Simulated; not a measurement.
**Sensitivity of the gradients in CaH12Br2O6 to the input**

Cell: a computed structure from the Materials Project (it need not be an observed phase), atoms as given.

Space group P321 (No. 150); a = 8.1493, c = 4.0754 Å, γ = 120.00°.

| site | Wyckoff | site symmetry | x | y | z |
| --- | --- | --- | --- | --- | --- |
| Ca | 1a | 32. | 0.0000 | 0.0000 | 0.0000 |
| H2 | 6g | 1 | 0.0988 | 0.4227 | 0.0906 |
| H8 | 6g | 1 | 0.1101 | 0.7746 | 0.5177 |
| Br | 2d | 3.. | 0.3333 | 0.6667 | 0.4105 |
| O16 | 3e | .2. | 0.6994 | 0.6994 | 0.0000 |
| O19 | 3f | .2. | 0.2063 | 0.2063 | 0.5000 |

One atom of each set is listed.

Reference run. Computed with an electronic-structure code: DFT, PBE, plane waves and PAW, scalar-relativistic, 420 eV cutoff, Γ-centred 3×3×5 k-points, Fermi–Dirac smearing 0.02 eV.

**Question.** The input is changed as follows: `basis.xc_grid`: not typed → 3; `scf.convergence.dr2_threshold`: not typed → 1e-09. What happens to V_zz (10²¹ V/m²) and η?

**Answer.** 

```
site  V_zz reference  η reference  V_zz changed  η changed
  Ca            0.49         0.00          0.49       0.00
  H2            3.54         0.14          3.54       0.14
  H8            3.55         0.10          3.55       0.10
  Br           -6.96         0.00         -6.96       0.00
 O16          -15.04         0.70        -15.04       0.70
 O19          -13.36         0.80        -13.36       0.80
```

All printed values agree. SCF iterations: 7 and 9.

On the reference run: The lattice is static: at room temperature water may turn and average the couplings of its hydrogen.

Cost: of two timed runs behind this (inputs of 21 atoms), the shorter took 22 s of wall time and the longer 24 s, on one thread of Arm Neoverse V1. Launch command: `dft run input.yaml --threads 1 --pin off --max-ram 2560MiB --backend cpu --events-out ev --progress --plain --runs-dir out`. The hosts were shared with other jobs. The program was a development build.
